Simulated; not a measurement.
The system is SrC2.

```
Sr C
1.0
    -2.05715    2.05715    3.38300
     2.05715   -2.05715    3.38300
     2.05715    2.05715   -3.38300
Sr C
1 2
Direct
  0.00000 0.00000 0.00000
  0.58800 0.58800 0.00000
  0.41200 0.41200 0.00000
```

Base run:

| Item | Value |
| --- | --- |
| Program | unnamed code |
| Functional | r2SCAN |
| Potentials or basis | all-electron LAPW, scalar-relativistic |
| Cutoff | 685 eV (chosen from the basis error) |
| Basis error allowed | 0.002 eV/atom |
| k mesh | 9 × 9 × 9 |
| Occupations | fermi-dirac, width 0.05 eV |
| Spin | no spin polarisation |

Its results: band gap on the k mesh 2.31 eV, indirect (least direct gap 3.07 eV); pressure 5.9 GPa; largest force 5.927 eV/Å.

Question: The run is repeated on the same cell with these changes: functional from r2SCAN to PBEsol. What comes out?

Answer: Band gap on the k mesh 1.85 eV, indirect (least direct gap 2.62 eV); pressure 5.0 GPa; largest force 6.593 eV/Å.

r2SCAN gives the wider gap, since meta-GGAs in the generalised Kohn-Sham scheme recover part of the derivative discontinuity.

Caveats: forces of over 1 eV/Å show positions far from the minimum, so gaps and moduli don't describe the material at rest.

A k mesh can miss the band edges.

Wall times with 3 atoms in the input: PBEsol band structure, 51 s on 2 threads of Arm Neoverse V2; r2SCAN band structure, 69 s on 2 threads of Arm Neoverse V1. This isn't a like-for-like benchmark. The hosts were shared, and the program was a development build.
